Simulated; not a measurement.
The cell comes from COD entry 2310164, which wasn't checked; take it as a given geometry. The listed cell was then made from it by scaling, straining or moving an atom.

NbIr: DFT, LDA, PAW with the program's default frozen-core files, scalar-relativistic. What sets it apart from a plain run of this crystal: equal xy, yz and zx engineering shear strains of -1 %.

Command: `dft run input.yaml --threads 1 --pin off --max-ram 3072MiB --backend cpu --events-out ev --progress --plain --runs-dir out` The run took 11 s on 1 thread of Intel(R) Xeon(R) 6975P-C (Granite Rapids), on a shared host, peak memory 0.64 GiB.

```yaml
crystal:
  lattice:
    - [2.848, -0.01424, -0.01424]
    - [-0.01424, 2.848, -0.01424]
    - [-0.019315, -0.019315, 3.863]
  atoms:
    - { symbol: Nb, position: [0.5, 0.5, 0.5] }
    - { symbol: Ir, position: [0.0, 0.0, 0.0] }
kpoints:
  mp_grid: { grid: [14, 14, 11] }
scf:
  occupations: { method: fermi_dirac, width: 0.08 }
hamiltonian:
  xc: lda
  pseudopotentials: { kind: paw }
output:
  forces: true
  stress: true
  eigenvalues: true
  efg: { contact_densities: true }
```

Output (standing set-up lines are left out):

```
Crystal: 2 atoms, lattice volume = 31.331 Å³
Basis set: ecut = 420 eV, 621 PW (Γ)
Symmetry: 4 space group operations
Space group: C2/m (ITA 12), of the structure as read, at distance tolerance 3.2e-5 Å
k-points: 582 of 2156
SCF iter   1: F=—  HF=-16107.064311 eV  |F-HF|=—  |Δ(HF+E_count)|=         —  Δρ=8.16e-3  dr2=1.96e-2  ethr=1.77e-3  ⟨swp⟩=4.2  Hψ=44234  notcnv=0
preconditioner: auto → none  [metal: Δε(μ)=0.008 eV  Ē_g=5.723 eV  σ=0.080 eV  W_gap=0.02  n_scr=6 (ndim 8)  ℏωp=24.8 eV  f_vac=0.000  D(μ)=1.54/eV (n_scr^D=14)  sad-step TF]
SCF iter   2: F=—  HF=-16107.063710 eV  |F-HF|=—  |Δ(HF+E_count)|=   6.02e-4  Δρ=4.89e-3  dr2=7.87e-3  ethr=6.54e-5  ⟨swp⟩=1.0  Hψ=15719  notcnv=0
SCF iter   3: F=—  HF=-16107.062637 eV  |F-HF|=—  |Δ(HF+E_count)|=   1.07e-3  Δρ=4.01e-4  dr2=5.82e-5  ethr=2.62e-5  ⟨swp⟩=2.3  Hψ=13950  notcnv=0
SCF iter   4: F=—  HF=-16107.062636 eV  |F-HF|=—  |Δ(HF+E_count)|=   1.29e-6  Δρ=1.07e-4  dr2=1.68e-6  ethr=1.94e-7  ⟨swp⟩=2.0  Hψ=14785  notcnv=0
iter 5 did not close the SCF: its close was put off for the readings that it lacked (scf_convergence_deferred on its scf_iter line)
SCF iter   5: F=-16107.062636 eV  HF=-16107.062636 eV  |F-HF|=3.10e-8  |Δ(HF+E_count)|=   9.43e-8  Δρ=1.29e-5  dr2=4.56e-8  ethr=5.61e-9  ⟨swp⟩=2.5  Hψ=18834  notcnv=0
SCF iter   6: F=-16107.062636 eV  HF=-16107.062636 eV  |F-HF|=3.27e-10  |Δ(HF+E_count)|=   1.53e-8  Δρ=3.90e-6  dr2=1.56e-9  ethr=1.52e-10  ⟨swp⟩=2.0  Hψ=39442  notcnv=0
SCF 1 converged in 6 iterations: F = -16107.062636 eV  dr2 = 1.56e-9
  greatest PAW one-centre occupation: 1.000 electrons in one spin orbital (limit 2), on the Ir atom at site 1 (counted from 0), in its partial waves of l = 0
SCF converged after 6 iterations
Free energy (F): -16107.062636 eV
Harris-Foulkes:  -16107.062636 eV  (|F-HF|=3.27e-10)
Internal energy: -16107.029093 eV  (E = F + TS)
E sigma→0 (E₀):  -16107.045864 eV
Entropy (-TS):   -0.033543 eV (-16.771 meV/atom)
Fermi energy:    21.544470 eV
--- Per-component energies (eV) ---
  E_band       = -168.464363
  E_kinetic    = 1019.580925
  E_local      = -1866.109072  (includes V_loc(G=0)·N_el)
  E_nonlocal   = 203.422177
  E_hartree    = 668.814283
  E_xc         = -441.876337
  E_vxc        = -513.846956  (∫ρ·V_xc dr)
  E_paw        = -11918.204714  (= ΣΔE_a)
  E_vpaw       = -349.139847  (= ΣTr[D̂ρ^β])
  E_aug_tail   = 0.000056  (compensation charges beyond the density's cutoff)
  E_ewald      = -3773.493709
  E_core_change = 0.837297  (= ΣΔE_core)
  E_smearing   = -0.033543  (= −TS)
  E_closure    = 0.000000  (closes the sum)
  Σ components = -16107.062636   (vs F -16107.062636, Δ=0.00e0)
--- Forces (eV/Å), atoms counted from 1 ---
  atom   1  Nb     0.00000000    -0.00000000     0.00000000
  atom   2  Ir    -0.00000000     0.00000000     0.00000000
  max |Σ_I F_I| component: 6.31e-30 eV/Å
--- Stress (GPa, compression-positive) ---
       -6.752694       0.539354       1.351956
        0.539354      -6.752694       1.351956
        1.351956       1.351956      -6.404473
  P = ⅓ Tr σ = -6.6366 GPa (-66.366 kbar)
--- PAW observables at the nuclei: V_zz in 10²¹ V/m², potentials from the cell's mean, atoms counted from 1 ---
  atom   1  Nb V_zz =    -1.145042   η = 0.0224   by run symmetry: allowed
            electrostatic potential = -6150.663510 V   contact ρ = 538587.674638 e/Å³
  atom   2  Ir V_zz =    +5.632527   η = 0.0768   by run symmetry: allowed
            electrostatic potential = -15793.127058 V   contact ρ = 11123861.663570 e/Å³
--- Band table (eV; the first three rows and the last of 582) ---
  k-point 0: bands = ["-70.5197", "-33.1665", "-27.3624", "-27.1955", "-27.1920", "-9.3216", "-8.7828", "-8.7721", "13.0288", "15.6240", "16.0248", "19.2116", "19.3184", "20.5735", "21.2729", "23.0281", "25.3843", "25.9481", "25.9825"]
  k-point 1: bands = ["-70.5197", "-33.1672", "-27.3610", "-27.1954", "-27.1919", "-9.3303", "-8.7835", "-8.7727", "13.1501", "15.7002", "16.0720", "19.2680", "19.3692", "20.4650", "21.2902", "22.8605", "25.0332", "25.7333", "25.8196"]
  k-point 2: bands = ["-70.5197", "-33.1690", "-27.3575", "-27.1952", "-27.1917", "-9.3533", "-8.7854", "-8.7743", "13.4996", "15.9185", "16.2082", "19.4311", "19.5143", "20.1717", "21.3376", "22.3346", "24.2414", "25.1281", "25.2051"]
  k-point 581: bands = ["-70.4972", "-32.9401", "-27.4241", "-27.4229", "-27.3124", "-9.6424", "-9.6329", "-9.1756", "16.8786", "17.7843", "17.9635", "18.0094", "19.5022", "19.5880", "20.3508", "22.9429", "24.0478", "27.5407", "28.1885"]
```
